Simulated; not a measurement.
# NaTiO2: magnetic states

This session on NaTiO2 sets out to test the held total moment.

Method: DFT PBE, scalar-relativistic, plane waves, PAW.

2 further runs of the same task are left out: 1 that didn't finish, 1 set aside as unsound or not needed.

## 1. Starting point

It takes space group R-3m (No. 166, trigonal). The conventional cell has a = 3.013 Å, b = 3.013 Å, c = 16.197 Å, α = 90.00°, β = 90.00°, γ = 120.00°. Na (site symmetry -3m) has 6 O at 2.35 Å as nearest neighbours. Ti (site symmetry -3m) is surrounded by 6 O at 2.07 Å. O (site symmetry 3m) is surrounded by 3 Ti at 2.07 Å and 3 Na at 2.35 Å.

As a file:

```cif
data_structure
_symmetry_space_group_name_H-M 'P 1'
_symmetry_Int_Tables_number 1
_cell_length_a 5.6724
_cell_length_b 5.6724
_cell_length_c 5.6724
_cell_angle_alpha 30.805
_cell_angle_beta 30.805
_cell_angle_gamma 30.805
_cell_volume 42.45
loop_
_atom_site_label
_atom_site_type_symbol
_atom_site_fract_x
_atom_site_fract_y
_atom_site_fract_z
_atom_site_occupancy
Na1 Na 0.00000 0.00000 0.00000 1
Ti1 Ti 0.50000 0.50000 0.50000 1
O1 O 0.76380 0.76380 0.76380 1
O2 O 0.23620 0.23620 0.23620 1
```

Source of the structure: the Materials Project (structure only). It is taken as it stands there.

## 2. The base input

input.yaml reads:

```yaml
crystal:
  lattice:
    - [1.50659145, 0.8698309792, 5.3990454898]
    - [-1.50659145, 0.8698309792, 5.3990454898]
    - [0.0, -1.7396619585, 5.3990454898]
  atoms:
    - { symbol: Na, position: [0.0, 0.0, 0.0] }
    - { symbol: Ti, position: [0.5, 0.5, 0.5], spin: 0.48 }
    - { symbol: O, position: [0.76380361, 0.76380361, 0.76380361] }
    - { symbol: O, position: [0.23619639, 0.23619639, 0.23619639] }
basis:
  ecutwfc: 420
kpoints:
  mp_grid: { grid: [18, 18, 18] }
hamiltonian:
  xc: pbe
scf:
  occupations: { method: gaussian, width: 0.1 }
output:
  forces: true
  stress: true
  eigenvalues: true
  populations: true
magnetization:
  spin_polarized: true
```

It was run beforehand and gave: -1281.4379 eV/atom at zero smearing, pressure 2.57 GPa, largest force 0.077 eV/Å, no gap on the mesh, site moments Ti +0.44 μB, in 16 SCF cycles and 88 s.

## 3. Held total moment: 0 μB

Edit input.yaml of step 2 so:

```diff
@@ -7,3 +7,3 @@
     - { symbol: Na, position: [0.0, 0.0, 0.0] }
-    - { symbol: Ti, position: [0.5, 0.5, 0.5], spin: 0.48 }
+    - { symbol: Ti, position: [0.5, 0.5, 0.5] }
     - { symbol: O, position: [0.76380361, 0.76380361, 0.76380361] }
@@ -18,2 +18,3 @@
   occupations: { method: gaussian, width: 0.1 }
+  lower_state_search: "off"
 output:
@@ -22,4 +23,5 @@
   eigenvalues: true
-  populations: true
 magnetization:
   spin_polarized: true
+  initial_magnetization: 0.0
+  spin_locking: { lock_magnetization: hard }
```

Run with:

```
$ dft run input.yaml --threads 1 --pin off --max-ram 2560MiB --backend cpu --events-out ev --progress --plain --runs-dir out
```

Standard output, shortened:

```text
Warning: output.stress: scf.convergence.dr2_threshold = 1e-7 eV (the SCF's general default) is looser than the 4e-10 eV advised for a printed stress (1e-10 eV for each atom of the cell: 4). What an SCF threshold leaves in a stress goes as its square root, and in the free energy as the [...]
Warning: RAYON_NUM_THREADS=1 ignored (pool sized by the plan → 1); use --threads N
[...]
Pseudopotentials: kind: paw
Pseudopotential: Na, paw, valence charge 9, recommended cutoff 420 eV (normal), Na.paw
Pseudopotential: Ti, paw, valence charge 12, recommended cutoff 420 eV (normal), Ti.paw
Pseudopotential: O, paw, valence charge 6, recommended cutoff 420 eV (normal), O.paw
Functional definition: PBE
[...]
Crystal: 4 atoms, lattice volume = 42.452 Å³
Basis set: ecut = 420 eV, 799 PW (Γ), FFT grids on a1−a3, a2−a3, a3, exchange–correlation on 48×48×80 points (8 copies of the dense FFT grid, shifted against one another)
Bands: 21, of which v1, the nominal top of the filled ones, is band 17 counted from 1 (16 counted from 0)
Symmetry: 12 space group operations
Space group: R-3m (ITA 166), of the structure as read, at distance tolerance 3.5e-5 Å
k-points: 580 of 5832
[...]
SCF iter   1: F=—  HF=-5126.129727 eV  |F-HF|=—  |Δ(HF+E_count)|=         —  Δρ=3.77e-2 (↑3.77e-2 ↓3.77e-2)  dr2=1.50e0  dr2_m=0.00e0  M=0.000 μB ∫|m|=0.000 μB  β_m=0.30  ethr=3.10e-3  ⟨swp⟩=4.7  Hψ=47069  notcnv=0
[...]
spin=Collinear: Kerker preconditioning applied to the charge; magnetization (m = ρ↑ − ρ↓) channel mixes plain (no charge-response kernel on spin).
[...]
SCF iter  10: F=-5125.751527 eV  HF=-5125.751527 eV  |F-HF|=1.09e-8  |Δ(HF+E_count)|=   1.80e-7  Δρ=3.09e-6 (↑3.09e-6 ↓3.09e-6)  dr2=2.32e-8  dr2_m=0.00e0  M=0.000 μB ∫|m|=0.000 μB  ethr=3.03e-10  ⟨swp⟩=4.6  Hψ=41498  notcnv=0
[...]
SCF converged after 10 iterations
Stability checked in part: among states of this total moment the steps that led to this state did not find it unstable. No probe was made; neither looks for a lower state of another moment (fixed_total_moment; see scf.lower_state_search)
Magnetization: 0.0000 μB (16.5000 up, 16.5000 down)
Absolute magnetization: 0.0000 μB (∫|ρ↑−ρ↓|)
Spin contamination: 0.0000 ħ² per cell (⟨S²⟩ above its minimum at these occupations)
Per-site moments (μB) at R_I (Å): [(0.0, 0.9675586067800378), (0.0, 0.8548519432904765), (0.0, 0.8548519432904766), (0.0, 0.8548519432904765)]
Free energy (F): -5125.751527 eV
[...]
E sigma→0 (E₀):  -5125.745568 eV
Entropy (-TS):   -0.011918 eV (-2.979 meV/atom)
Fermi energy:    11.836446 (↑ 11.836446, ↓ 11.836446) eV
[...]
--- Forces (eV/Å), atoms counted from 1 ---
  atom   1  Na    -0.00000000     0.00000000    -0.00000000
  atom   2  Ti    -0.00000000     0.00000000     0.00000000
  atom   3  O     -0.00000000     0.00000000    -0.20485064
  atom   4  O      0.00000000    -0.00000000     0.20485064
[...]
--- Stress (GPa, compression-positive) ---
       -0.234854       0.000000       0.000000
        0.000000      -0.234854      -0.000000
        0.000000      -0.000000       6.057212
  P = ⅓ Tr σ = 1.8625 GPa (18.625 kbar)
--- Band table (eV; the first three rows and the last of 1160) ---
  k-point 0 ↑: bands = ["-46.5313", "-40.7967", "-22.7939", "-22.6302", "-22.6302", "-12.7843", "-12.6412", "-12.6412", "-8.7216", "-7.4328", "4.1364", "5.9187", "5.9187", "7.6134", "8.0604", "8.0604", "11.9905", "11.9905", "12.6181", "13.8557", "14.8213"]
[...]
```

It took 25 s on 1 thread of Arm Neoverse V2, shared host; peak memory 0.83 GiB.

Result: -1281.4364 eV/atom at zero smearing, pressure 1.86 GPa, largest force 0.205 eV/Å and no gap on the mesh. The log warns that no starting moments were given.

## 4. Held total moment set to 0.25 μB

Edit input.yaml of step 3 so:

```diff
@@ -25,3 +25,3 @@
   spin_polarized: true
-  initial_magnetization: 0.0
+  initial_magnetization: 0.25
   spin_locking: { lock_magnetization: hard }
```

Run with:

```
$ dft run input.yaml --threads 1 --pin off --max-ram 2560MiB --backend cpu --events-out ev --progress --plain --runs-dir out
```

Standard output, shortened:

```text
Warning: output.stress: scf.convergence.dr2_threshold = 1e-7 eV (the SCF's general default) is looser than the 4e-10 eV advised for a printed stress (1e-10 eV for each atom of the cell: 4). What an SCF threshold leaves in a stress goes as its square root, and in the free energy as the [...]
Warning: RAYON_NUM_THREADS=1 ignored (pool sized by the plan → 1); use --threads N
[...]
[... 5 set-up lines as earlier in the session ...]
[...]
Crystal: 4 atoms, lattice volume = 42.452 Å³
Basis set: ecut = 420 eV, 799 PW (Γ), FFT grids on a1−a3, a2−a3, a3, exchange–correlation on 48×48×80 points (8 copies of the dense FFT grid, shifted against one another)
Bands: 21, of which v1, the nominal top of the filled ones, is band 17 counted from 1 (16 counted from 0)
[...]
Magnetization: 0.2500 μB (16.6250 up, 16.3750 down)
Absolute magnetization: 0.2541 μB (∫|ρ↑−ρ↓|, with the PAW one-centre terms)
Spin contamination: 0.0004 ħ² per cell (⟨S²⟩ above its minimum at these occupations)
Per-site moments (μB) at R_I (Å): [(0.000293910711495052, 0.9675586067800378), (0.1642361538096858, 0.8548519432904765), (0.004382094251435184, 0.8548519432904766), (0.004382094251435245, 0.8548519432904765)]
Free energy (F): -5125.752655 eV
[...]
E sigma→0 (E₀):  -5125.746346 eV
Entropy (-TS):   -0.012616 eV (-3.154 meV/atom)
Fermi energy:    11.831123 (↑ 11.822083, ↓ 11.840163) eV
[...]
--- Forces (eV/Å), atoms counted from 1 ---
  atom   1  Na    -0.00000000     0.00000000    -0.00000000
  atom   2  Ti    -0.00000000     0.00000000    -0.00000000
  atom   3  O     -0.00000000     0.00000000    -0.18153215
  atom   4  O      0.00000000    -0.00000000     0.18153215
[...]
--- Stress (GPa, compression-positive) ---
        0.018263       0.000000       0.000000
        0.000000       0.018263      -0.000000
        0.000000      -0.000000       5.871050
  P = ⅓ Tr σ = 1.9692 GPa (19.692 kbar)
--- Band table (eV; the first three rows and the last of 1160) ---
[... band rows left out ...]
[...]
```

Wall time 55 s (1 thread of Arm Neoverse V2, shared host); peak memory 0.94 GiB.

Read-out: -1281.4366 eV/atom at zero smearing, pressure 1.97 GPa, largest force 0.182 eV/Å and no gap on the mesh. Site moments in spheres: Ti +0.16 μB; cell moment 0.25 μB.

## 5. Held total moment: 0.5 μB

Edit input.yaml of step 4 so:

```diff
@@ -25,3 +25,3 @@
   spin_polarized: true
-  initial_magnetization: 0.25
+  initial_magnetization: 0.5
   spin_locking: { lock_magnetization: hard }
```

Run with:

```
$ dft run input.yaml --threads 1 --pin off --max-ram 2560MiB --backend cpu --events-out ev --progress --plain --runs-dir out
```

Standard output, shortened:

```text
[...]
SCF converged after 11 iterations
Stability checked in part: among states of this total moment the steps that led to this state did not find it unstable. No probe was made; neither looks for a lower state of another moment (fixed_total_moment; see scf.lower_state_search)
Magnetization: 0.5000 μB (16.7500 up, 16.2500 down)
Absolute magnetization: 0.5089 μB (∫|ρ↑−ρ↓|, with the PAW one-centre terms)
Spin contamination: 0.0013 ħ² per cell (⟨S²⟩ above its minimum at these occupations)
Per-site moments (μB) at R_I (Å): [(0.0006023192608865945, 0.9675586067800378), (0.32836602761849415, 0.8548519432904765), (0.008218968171651119, 0.8548519432904766), (0.008218968171651105, 0.8548519432904765)]
Free energy (F): -5125.755538 eV
[...]
E sigma→0 (E₀):  -5125.749747 eV
Entropy (-TS):   -0.011582 eV (-2.896 meV/atom)
Fermi energy:    11.821237 (↑ 11.810160, ↓ 11.832314) eV
[...]
--- Forces (eV/Å), atoms counted from 1 ---
  atom   1  Na    -0.00000000     0.00000000     0.00000000
  atom   2  Ti    -0.00000000     0.00000000    -0.00000000
  atom   3  O     -0.00000000     0.00000000    -0.12525365
  atom   4  O      0.00000000    -0.00000000     0.12525365
[...]
--- Stress (GPa, compression-positive) ---
        0.688661       0.000000       0.000000
        0.000000       0.688661      -0.000000
        0.000000      -0.000000       5.410367
  P = ⅓ Tr σ = 2.2626 GPa (22.626 kbar)
--- Band table (eV; the first three rows and the last of 1160) ---
  k-point 0 ↑: bands = ["-46.6816", "-40.8080", "-22.9683", "-22.7722", "-22.7722", "-12.7946", "-12.6528", "-12.6528", "-8.7275", "-7.4367", "4.0966", "5.9025", "5.9025", "7.6070", "8.0630", "8.0630", "11.7606", "11.7606", "12.4637", "13.7966", "14.7755"]
[...]
```

Wall time 55 s (1 thread of Arm Neoverse V2, shared host); peak memory 0.94 GiB.

This run gives -1281.4374 eV/atom at zero smearing, pressure 2.26 GPa, largest force 0.125 eV/Å and no gap on the mesh. Site moments in spheres: Ti +0.33 μB; cell moment 0.50 μB.

## 6. Held total moment: 0.75 μB

Edit input.yaml of step 5 so:

```diff
@@ -25,3 +25,3 @@
   spin_polarized: true
-  initial_magnetization: 0.5
+  initial_magnetization: 0.75
   spin_locking: { lock_magnetization: hard }
```

Run with:

```
$ dft run input.yaml --threads 1 --pin off --max-ram 2560MiB --backend cpu --events-out ev --progress --plain --runs-dir out
```

Standard output, shortened:

```text
Warning: output.stress: scf.convergence.dr2_threshold = 1e-7 eV (the SCF's general default) is looser than the 4e-10 eV advised for a printed stress (1e-10 eV for each atom of the cell: 4). What an SCF threshold leaves in a stress goes as its square root, and in the free energy as the [...]
Warning: RAYON_NUM_THREADS=1 ignored (pool sized by the plan → 1); use --threads N
[...]
[... 5 set-up lines as earlier in the session ...]
[...]
Crystal: 4 atoms, lattice volume = 42.452 Å³
Basis set: ecut = 420 eV, 799 PW (Γ), FFT grids on a1−a3, a2−a3, a3, exchange–correlation on 48×48×80 points (8 copies of the dense FFT grid, shifted against one another)
Bands: 21, of which v1, the nominal top of the filled ones, is band 17 counted from 1 (16 counted from 0)
[...]
Magnetization: 0.7500 μB (16.8750 up, 16.1250 down)
Absolute magnetization: 0.7641 μB (∫|ρ↑−ρ↓|, with the PAW one-centre terms)
Spin contamination: 0.0024 ħ² per cell (⟨S²⟩ above its minimum at these occupations)
Per-site moments (μB) at R_I (Å): [(0.0009744312764327876, 0.9675586067800378), (0.4903462289905268, 0.8548519432904765), (0.012092436473591501, 0.8548519432904766), (0.012092436473591471, 0.8548519432904765)]
Free energy (F): -5125.756256 eV
[...]
E sigma→0 (E₀):  -5125.751507 eV
Entropy (-TS):   -0.009498 eV (-2.375 meV/atom)
Fermi energy:    11.817366 (↑ 11.826634, ↓ 11.808099) eV
[...]
--- Forces (eV/Å), atoms counted from 1 ---
  atom   1  Na    -0.00000000     0.00000000    -0.00000000
  atom   2  Ti    -0.00000000     0.00000000    -0.00000000
  atom   3  O     -0.00000000     0.00000000    -0.05096274
  atom   4  O      0.00000000    -0.00000000     0.05096274
[...]
--- Stress (GPa, compression-positive) ---
        1.713633       0.000000       0.000000
        0.000000       1.713633      -0.000000
        0.000000      -0.000000       4.821256
  P = ⅓ Tr σ = 2.7495 GPa (27.495 kbar)
--- Band table (eV; the first three rows and the last of 1160) ---
[... band rows left out ...]
[...]
```

Run time: 49 s. Hardware: 1 thread of Arm Neoverse V2, shared host; peak memory 0.94 GiB.

Result: -1281.4379 eV/atom at zero smearing, pressure 2.75 GPa, largest force 0.051 eV/Å and no gap on the mesh. Site moments in spheres: Ti +0.49 μB; cell moment 0.75 μB.

(Part 1 of 2 ends here.)
